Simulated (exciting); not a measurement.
TlCl: single point with PBE

The system is TlCl.

```xyz
2
Lattice="0.0000 3.2196 3.2196 3.2196 0.0000 3.2196 3.2196 3.2196 0.0000" Properties=species:S:1:pos:R:3 pbc="T T T"
Tl    0.0000    0.0000    0.0000
Cl    3.2196    3.2196    3.2196
```

The cell comes from a database or a generator and needn't be the stable form of this composition.

| Property | Result |
| --- | --- |
| Program | exciting sodium |
| Task | single point |
| Functional | PBE |
| Potentials or basis | all-electron LAPW+lo, shipped species files, valence relativity iora* |
| rgkmax | 7.5 |
| k mesh | 7 × 7 × 7 |
| Occupations | gaussian, width 0.05 eV |
| Spin | no spin polarisation |
| outputlevel | normal |
| gmaxvr (cutoff of density and potential) | 14 1/bohr |
| lmaxapw (and lmaxmat) | 10 |
| lmaxvr | 8 |
| nempty | 10 |
| Valence relativity | iora* |
| epsengy | 1e-05 Ha |
| epspot | 1e-05 Ha |
| maxscl | 60 |
| Muffin-tin radii | Tl 2.3, Cl 1.9 bohr |

```
Band gap on the k mesh                            : 2.73 eV, direct
All electrons inside the program's atomic spheres : Tl 78.36; Cl 14.70 (radii Tl 2.3, Cl 1.9 bohr)
```

Levels at points of the mesh, in eV from the valence-band top:
| k point | band 10 | band 11 | band 12 | band 13 | band 14 | band 15 | band 16 | band 17 |
| --- | --- | --- | --- | --- | --- | --- | --- | --- |
| (0.00, 0.00, 0.00) | -3.89 | -1.71 | -1.71 | -1.71 | 7.03 | 7.03 | 7.03 | 9.05 |

It took 100 s on 1 thread of Arm Neoverse V2, with other jobs on the host, peak memory 0.16 GiB.

Caveat: spin-orbit coupling is left out, which as a rule narrows the gap of such compounds by several tenths of an eV; an odd mesh through Γ misses points on the zone boundary, where band edges often lie.
